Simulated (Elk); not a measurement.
# LaAs (P4/mmm) in Elk: single point with PBE

Aim: the single point of LaAs with PBE.

All numbers are computed with Elk 11.2.3 (patched build); they aren't measurements. Logs are shortened: lines on timing, memory, paths and dates and some standing lists are left out, and cuts for length are marked.

## Step 1: The crystal as given

The structure is tetragonal, space group P4/mmm (No. 123). Conventional cell: a = 3.901 Å, b = 3.901 Å, c = 3.389 Å, α = 90.00°, β = 90.00°, γ = 90.00°. La (site symmetry 4/mmm) is surrounded by 8 As at 3.24 Å and 2 La at 3.39 Å. Around As (site symmetry 4/mmm) lie 8 La at 3.24 Å and 2 As at 3.39 Å.

The cell comes from a database or a generator and needn't be the stable form of this composition.

## Step 2: Single point, PBE

elk.in

```
tasks
  0

xctype
  20

rgkmax
  8.0

gmaxvr
  14.0

lmaxapw
  10

lmaxo
  10

nrmtscf
  1.5

nempty
  8

epspot
  1e-06

epsengy
  1e-05

maxscl
  120

stype
  3

swidth
  0.001837466

tforce
  .true.

sppath
  './'

avec
  7.37216365259 0.00000000000 0.00000000000
  0.00000000000 7.37216365259 0.00000000000
  0.00000000000 0.00000000000 6.40374704386

atoms
  2
  'La.in'
  1
  0.0000000000 0.0000000000 0.0000000000   0.000 0.000 0.000
  'As.in'
  1
  0.5000000000 0.5000000000 0.5000000000   0.000 0.000 0.000

ngridk
  7 7 8
```

La.in

```
 'La'                                       : spsymb
 'lanthanum'                                : spname
  -57.0000                                  : spzn
   253209.2366                              : spmass
  0.264906E-06    2.8000    51.9000    700    : rminsp, rmt, rmaxsp, nrmt
  19                                        : nstsp
   1   0   1   2.00000  T                   : nsp, lsp, ksp, occsp, spcore
   2   0   1   2.00000  T
   2   1   1   2.00000  T
   2   1   2   4.00000  T
   3   0   1   2.00000  T
   3   1   1   2.00000  T
   3   1   2   4.00000  T
   3   2   2   4.00000  T
   3   2   3   6.00000  T
   4   0   1   2.00000  T
   4   1   1   2.00000  T
   4   1   2   4.00000  T
   4   2   2   4.00000  T
   4   2   3   6.00000  T
   5   0   1   2.00000  F
   5   1   1   2.00000  F
   5   1   2   4.00000  F
   5   2   2   1.00000  F
   6   0   1   2.00000  F
   1                                        : apword
    0.1500   0  F                           : apwe0, apwdm, apwve
   0                                        : nlx
  6    : nlorb
   0   2                                    : lorbl, lorbord
    0.1500   0  F                           : lorbe0, lorbdm, lorbve
    0.1500   1  F
   1   2                                    : lorbl, lorbord
    0.1500   0  F                           : lorbe0, lorbdm, lorbve
    0.1500   1  F
   2   2                                    : lorbl, lorbord
    0.1500   0  F                           : lorbe0, lorbdm, lorbve
    0.1500   1  F
   0   2                                    : lorbl, lorbord
    0.1500   0  F                           : lorbe0, lorbdm, lorbve
   -1.4321   0  T
   1   2                                    : lorbl, lorbord
    0.1500   0  F                           : lorbe0, lorbdm, lorbve
   -0.7953   0  T
   3   2
    0.5000   0  F
    0.5000   1  F
```

As.in

```
 'As'                                       : spsymb
 'arsenic'                                  : spname
  -33.0000                                  : spzn
   136573.7220                              : spmass
  0.348155E-06    2.4000    44.7786    500    : rminsp, rmt, rmaxsp, nrmt
  12                                        : nstsp
   1   0   1   2.00000  T                   : nsp, lsp, ksp, occsp, spcore
   2   0   1   2.00000  T
   2   1   1   2.00000  T
   2   1   2   4.00000  T
   3   0   1   2.00000  T
   3   1   1   2.00000  T
   3   1   2   4.00000  T
   3   2   2   4.00000  F
   3   2   3   6.00000  F
   4   0   1   2.00000  F
   4   1   1   1.00000  F
   4   1   2   2.00000  F
   1                                        : apword
    0.1500   0  F                           : apwe0, apwdm, apwve
   0                                        : nlx
   5                                        : nlorb
   0   2                                    : lorbl, lorbord
    0.1500   0  F                           : lorbe0, lorbdm, lorbve
    0.1500   1  F
   1   2                                    : lorbl, lorbord
    0.1500   0  F                           : lorbe0, lorbdm, lorbve
    0.1500   1  F
   2   2                                    : lorbl, lorbord
    0.1500   0  F                           : lorbe0, lorbdm, lorbve
    0.1500   1  F
   2   2                                    : lorbl, lorbord
    0.1500   0  F                           : lorbe0, lorbdm, lorbve
   -1.4917   0  T
   0   2                                    : lorbl, lorbord
    0.1500   0  F                           : lorbe0, lorbdm, lorbve
   -0.5401   0  T
```

Potentials or basis: APW+lo.

Command:

```bash
$ OMP_NUM_THREADS=2 elk
```

INFO.OUT:

```text
┌─────────────────────────┐
│ Elk code version 11.2.3 │
└─────────────────────────┘

All units are atomic (Hartree, Bohr, etc.)

┌─────────────────────────────────────────────────┐
│ Ground-state run starting from atomic densities │
└─────────────────────────────────────────────────┘

Lattice vectors :
   7.372163653       0.000000000       0.000000000
   0.000000000       7.372163653       0.000000000
   0.000000000       0.000000000       6.403747044

Reciprocal lattice vectors :
  0.8522851097       0.000000000       0.000000000
   0.000000000      0.8522851097       0.000000000
   0.000000000       0.000000000      0.9811732512

Unit cell volume      :    348.0359476
Brillouin zone volume :   0.7127143479

Muffin-tin inner radius fraction :   0.1000000000E-01

Nuclei treated as point charges

Species : 1 (La)
 parameters loaded from : La.in
 name : lanthanum
 nuclear charge    :   -57.00000000
 electronic charge :    57.00000000
 atomic mass :    253209.2366
 muffin-tin radius :    2.800000000
 number of radial points in muffin-tin :   1049
 inner part over the whole radius :   0.9859371872E-02
 number on inner part of muffin-tin    :    757
 approximate nuclear radius :   0.9226798129E-04
 number of mesh points to nuclear radius :    397
 atomic positions (lattice), magnetic fields (Cartesian) :
  1 :   0.00000000  0.00000000  0.00000000    0.00000000  0.00000000  0.00000000

Species : 2 (As)
 parameters loaded from : As.in
 name : arsenic
 nuclear charge    :   -33.00000000
 electronic charge :    33.00000000
 atomic mass :    136573.7220
 muffin-tin radius :    2.400000000
 number of radial points in muffin-tin :    749
 inner part over the whole radius :   0.9843946925E-02
 number on inner part of muffin-tin    :    535
 approximate nuclear radius :   0.7712558785E-04
 number of mesh points to nuclear radius :    270
 atomic positions (lattice), magnetic fields (Cartesian) :
  1 :   0.50000000  0.50000000  0.50000000    0.00000000  0.00000000  0.00000000

Total number of atoms per unit cell :    2
Total muffin-tin volume :    149.8581584
 ratio of muffin-tin to unit cell volume :   0.4305824137

Spin treatment :
 spin-unpolarised

Number of Bravais lattice symmetries :   16
Number of crystal symmetries         :   16
Crystal has inversion symmetry
Real symmetric eigensolver will be used

k-point grid :      7     7     8
k-point offset :    0.000000000       0.000000000       0.000000000
k-point set is reduced with full crystal symmetry group
Total number of k-points :       50

Muffin-tin radius times maximum |G+k| :    8.000000000
 using average radius
Maximum |G+k| for APW functions       :    3.076923077
Maximum (1/2)|G+k|²                   :    4.733727811
Maximum |G| for potential and density :    14.00000000
Constant for pseudocharge density :   10
 order of it for each species :   17  17
 order of it for pair densities of each species (exact exchange by exxq0 0: 21) :   15  11
Radial integration step length :    1

G-vector grid sizes :     35    35    30
Number of G-vectors :    16161

Maximum angular momentum used for
 APW functions            :   10
 outer part of muffin-tin :   10
 inner part of muffin-tin :    2

Total nuclear charge    :   -90.00000000
Total core charge       :    64.00000000
Total valence charge    :    26.00000000
Total excess charge     :    0.000000000
Total electronic charge :    90.00000000

Effective Wigner radius, rₛ :   0.9737130595

Number of empty states         :     16
Total number of valence states :     30
Total number of core states    :     64

Third-order local-orbitals added for an l without core states : T
Total number of local-orbitals :     47

Exchange-correlation functional :     20     0     0
 Perdew-Burke-Ernzerhof, Phys. Rev. Lett. 77, 3865 (1996)
 gradient requirement :    1
 generalised gradient approximation (GGA)

Smearing type :    3
[... 16 lines left out ...]

Energies :
 Fermi                       :     0.17818816409491
 sum of occupied eigenvalues :     -6555.1608707130
 electron kinetic            :      11405.240251431
 core electron kinetic       :      11170.508479136
 Coulomb                     :     -21876.780081487
 Coulomb potential           :     -17573.387395143
 nuclear-nuclear             :     -1087.9108527531
 electron-nuclear            :     -24024.113655068
 Madelung                    :     -13090.086383916
 xc potential                :     -387.01372700126
 exchange                    :     -283.28604835989
 correlation                 :     -4.7674142958854
 electron entropic           :    -0.28537628195464E-03
 total energy                :     -10759.593578088

Density of states at Fermi energy :    26.80974898
 (states/Hartree/unit cell)

Estimated indirect band gap :   0.5844134913E-02
 from k-point 19 to k-point 2
Estimated direct band gap   :   0.1265621946E-01
 at k-point 20

Charges :
 core                        :    64.00000000
 valence                     :    26.00000000
 interstitial                :    3.944687523
 muffin-tins (core leakage)
  species : 1 (La)
   atom 1                    :    54.51242075     (  0.2249348305E-03)
  species : 2 (As)
   atom 1                    :    31.54289172     (  0.1435545733E-03)
 total in muffin-tins        :    86.05531248
 total calculated charge     :    89.99963486
 total charge                :    90.00000000
 error                       :   0.3651390454E-03

┌─────────────────┐
│ Loop number : 2 │
└─────────────────┘

Energies :
 Fermi                       :     0.17950935601920
 sum of occupied eigenvalues :     -6555.0554667126
 electron kinetic            :      11404.523374659
 core electron kinetic       :      11169.935496800
 Coulomb                     :     -21876.786198039
 Coulomb potential           :     -17573.358341823
 nuclear-nuclear             :     -1087.9108527531
 electron-nuclear            :     -24024.154515279
 Madelung                    :     -13090.107027127
 xc potential                :     -386.22049954827
 exchange                    :     -283.28681007694
 correlation                 :     -4.7674448831827
 electron entropic           :    -0.28535475736918E-03
 total energy                :     -10760.317363695

Density of states at Fermi energy :    26.78231936
 (states/Hartree/unit cell)

Estimated indirect band gap :   0.5745588318E-02
 from k-point 19 to k-point 2
Estimated direct band gap   :   0.1258509128E-01
 at k-point 20

Charges :
 core                        :    64.00000000
 valence                     :    26.00000000
 interstitial                :    3.944192582
 muffin-tins (core leakage)
  species : 1 (La)
   atom 1                    :    54.51473840     (  0.2248564662E-03)
  species : 2 (As)
   atom 1                    :    31.54106902     (  0.1435345572E-03)
 total in muffin-tins        :    86.05580742
 total calculated charge     :    89.99963496
 total charge                :    90.00000000
 error                       :   0.3650394149E-03

RMS change in Kohn-Sham potential (target) :   0.1043975476     (  0.1000000000E-05)
Absolute change in total energy (target)   :   0.7237856071     (  0.1000000000E-04)

[... 13 loops left out; their totals and residuals stand in TOTENERGY.OUT and RMSDVS.OUT ...]

┌──────────────────┐
│ Loop number : 16 │
└──────────────────┘

Energies :
 Fermi                       :     0.33051763015293
 sum of occupied eigenvalues :     -6541.7026726076
 electron kinetic            :      11405.674453233
 core electron kinetic       :      11169.517831267
 Coulomb                     :     -21876.434367739
 Coulomb potential           :     -17571.544869265
 nuclear-nuclear             :     -1087.9108527531
 electron-nuclear            :     -24025.156346678
 Madelung                    :     -13090.661933106
 xc potential                :     -375.83225657533
 exchange                    :     -283.31862804128
 correlation                 :     -4.7678331095194
 electron entropic           :    -0.30907115880652E-03
 total energy                :     -10758.846684728

Density of states at Fermi energy :    28.33661347
 (states/Hartree/unit cell)

Estimated indirect band gap :   0.2206476678E-02
 from k-point 9 to k-point 19
Estimated direct band gap   :   0.1329120209E-01
 at k-point 20

Charges :
 core                        :    64.00000000
 valence                     :    26.00000000
 interstitial                :    3.882648077
 muffin-tins (core leakage)
  species : 1 (La)
   atom 1                    :    54.61968910     (  0.2231308839E-03)
  species : 2 (As)
   atom 1                    :    31.49766283     (  0.1411931401E-03)
 total in muffin-tins        :    86.11735192
 total calculated charge     :    89.99963916
 total charge                :    90.00000000
 error                       :   0.3608359836E-03

RMS change in Kohn-Sham potential (target) :   0.2009095708E-07 (  0.1000000000E-05)
Absolute change in total energy (target)   :   0.4596693543E-05 (  0.1000000000E-04)

Convergence targets achieved

┌──────────────────┐
│ Loop number : 17 │
└──────────────────┘

Energies :
 Fermi                       :     0.33051765756322
 sum of occupied eigenvalues :     -6541.7026705993
 electron kinetic            :      11405.674454832
 core electron kinetic       :      11169.517832544
 Coulomb                     :     -21876.434368025
 Coulomb potential           :     -17571.544869275
 nuclear-nuclear             :     -1087.9108527531
 electron-nuclear            :     -24025.156347010
 Madelung                    :     -13090.661933388
 xc potential                :     -375.83225615684
 exchange                    :     -283.31862804986
 correlation                 :     -4.7678331085109
 electron entropic           :    -0.30907115761398E-03
 total energy                :     -10758.846683422

Density of states at Fermi energy :    28.33661382
 (states/Hartree/unit cell)

Estimated indirect band gap :   0.2206475570E-02
 from k-point 9 to k-point 19
Estimated direct band gap   :   0.1329120369E-01
 at k-point 20

Charges :
 core                        :    64.00000000
 valence                     :    26.00000000
 interstitial                :    3.882648062
 muffin-tins (core leakage)
  species : 1 (La)
   atom 1                    :    54.61968910     (  0.2231308809E-03)
  species : 2 (As)
   atom 1                    :    31.49766284     (  0.1411931406E-03)
 total in muffin-tins        :    86.11735194
 total calculated charge     :    89.99963916
 total charge                :    90.00000000
 error                       :   0.3608359811E-03

┌──────────────────────────────┐
│ Self-consistent loop stopped │
└──────────────────────────────┘

Warning : core states of species 1 leak from the muffin-tin :   0.2231308809E-03

Warning : core states of species 2 leak from the muffin-tin :   0.1411931406E-03

Wrote STATE.OUT

Warning : forces can be off the total's slope at a low rgkmax or by a GGA

Forces :
 species :    1 (La)
  atom :    1
   Hellmann-Feynman          :     0.00000000    0.00000000    0.00000000
   IBS                       :     0.00000000   -0.00000000    0.00000000
   total force               :     0.00000000    0.00000000    0.00000000
   total magnitude           :     0.00000000
 species :    2 (As)
  atom :    1
   Hellmann-Feynman          :    -0.00000000    0.00000000    0.00000000
   IBS                       :     0.00000000    0.00000000    0.00000000
   total force               :     0.00000000    0.00000000    0.00000000
   total magnitude           :     0.00000000
```

Wall time 29 s (2 threads of Arm Neoverse V2, shared host); peak memory 0.13 GiB.

What came out:

```
Free energy                          : -292763.1327 eV
Band gap on the k mesh               : none (metal or under the smearing width)
Density of states at the Fermi level : 1.04 states/eV per cell
```

Caveat: some core charge leaks from the spheres. The run has no spin-orbit coupling, so splittings on La are missing.
